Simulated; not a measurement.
**GaN with arsenic replacing N: Gradients around a point defect**

Defect: arsenic replacing N, neutral cell, 48 atoms; a supercell of GaN (wurtzite type, P6_3mc) built from an entry of the Crystallography Open Database (COD), with the ions relaxed around the defect (PBE).

```
CELL_PARAMETERS angstrom
6.36000 0.00000 0.00000
-4.77000 8.26188 0.00000
0.00000 0.00000 10.33200
ATOMIC_POSITIONS crystal
Ga 0.16684 0.22215 0.96709
Ga 0.16672 0.22273 0.49836
Ga 0.16732 0.55423 0.00236
Ga 0.16254 0.55686 0.50508
Ga 0.16865 0.89056 0.00143
Ga 0.16488 0.88580 0.50550
Ga 0.66457 0.21940 0.00149
Ga 0.66955 0.22576 0.50564
Ga 0.66526 0.55565 0.00320
Ga 0.67409 0.55861 0.50440
Ga 0.66637 0.88954 0.00216
Ga 0.66207 0.88382 0.50484
Ga 0.34921 0.09717 0.26336
Ga 0.33567 0.10929 0.74486
Ga 0.36090 0.47854 0.26385
Ga 0.33700 0.44884 0.74443
Ga 0.32443 0.77265 0.25255
Ga 0.33207 0.77675 0.75512
Ga 0.79362 0.09363 0.26301
Ga 0.82755 0.10830 0.74496
Ga 0.83024 0.44165 0.25118
Ga 0.83330 0.44483 0.75607
Ga 0.84281 0.78478 0.25198
Ga 0.83381 0.77786 0.75516
As 0.16923 0.22687 0.18478
N 0.16653 0.22239 0.68874
N 0.16207 0.55758 0.19026
N 0.16289 0.55654 0.69150
N 0.17061 0.88607 0.18962
N 0.16457 0.88571 0.69160
N 0.66554 0.22002 0.19016
N 0.66986 0.22604 0.69061
N 0.68084 0.56523 0.19143
N 0.67280 0.55760 0.69119
N 0.65361 0.87972 0.19101
N 0.66286 0.88430 0.69123
N 0.33635 0.10834 0.44914
N 0.33786 0.10768 0.93075
N 0.33882 0.45134 0.44954
N 0.33944 0.45165 0.93088
N 0.33132 0.77680 0.44082
N 0.33219 0.77678 0.94204
N 0.82504 0.10713 0.44895
N 0.82338 0.10697 0.93114
N 0.83290 0.44436 0.43955
N 0.83196 0.44336 0.94393
N 0.83549 0.77942 0.44038
N 0.83436 0.77871 0.94270
```

Atoms are numbered from 1 in the order listed; like atoms form one site, named after its first atom.

The defect sits at fractional position (0.1692, 0.2269, 0.1848).

Method: Kohn–Sham DFT, PBE, plane waves and PAW (field gradients read without the response of the frozen cores, which leaves them typically 4 to 6 % off), scalar-relativistic, 420 eV cutoff, Γ-centred 4×3×3 k-points, Fermi–Dirac smearing 0.01 eV.

Conventions: |V_zz| ≥ |V_yy| ≥ |V_xx|, η = (V_xx − V_yy)/V_zz, C_Q = eQV_zz/h.

Moments used: Q(75As) = 311.0 mb; Q(69Ga) = 171.0 mb; Q(14N) = 20.44 mb.

Task: What gradients do the nuclei at and around the defect feel?

Result: The run is not spin-polarised.

| site | atoms alike | distance (Å) | to the next image (Å) | V_zz (10²¹ V/m²) | η | C_Q (MHz) |
| --- | --- | --- | --- | --- | --- | --- |
| As | 1 | 0.00 | 6.36 | -3.05 | 0.63 | -22.9 |
| Ga13 | 1 | 2.22 | 4.79 | -0.72 | 0.88 | -3.00 |
| Ga19 | 1 | 2.22 | 4.80 | -0.86 | 0.41 | -3.56 |
| Ga15 | 1 | 2.23 | 6.43 | -0.97 | 0.94 | -4.01 |
| Ga1 | 1 | 2.25 | 6.74 | 2.33 | 0.10 | 9.62 |
| N31 | 1 | 3.17 | 3.19 | -3.38 | 0.49 | -1.67 |
| N36 | 1 | 6.04 | 6.16 | -0.31 | 0.35 | -0.151 |
| Ga18 | 1 | 6.55 | 6.61 | -0.70 | 0.37 | -2.91 |

The nearest sites are listed, then the nearest (where missing) and the farthest of each element: 8 of 48 sites, with |V_zz| up to 2.50 on the others.

In the pure host the sites of Ga and N aren't cubic and carry a gradient already, which isn't given here, so their values aren't the defect's effect alone.

The impurity has 4 Ga at 2.22–2.25 Å; also 1 Ga at 3.24 Å.

The defect repeats with the cell of 48 atoms, so it feels its images. N31, N36 and Ga18 lie about as near to a second image as to the first, so V_zz and η there (zeros too) aren't those beside a lone defect. The shape of the repeated cell lowers the symmetry of the defect's site from 3m to 1, so η and the spread among like neighbours partly reflect the cell. The cell keeps the host's lattice, and with the defect in it the PBE pressure is 14 GPa. Where η is near 1 the sign of V_zz means little.

Cost: the run behind this (48 atoms in its input) took 4.7 min of wall time on 4 threads of Intel Xeon 6975P-C (Granite Rapids), with a peak memory of 4.8 GiB. Command: `dft run input.yaml --threads 4 --pin off --max-ram 8192MiB --backend cpu --events-out ev --progress --plain --runs-dir out`. The machine was shared, so the time is rough. The program was a development build.
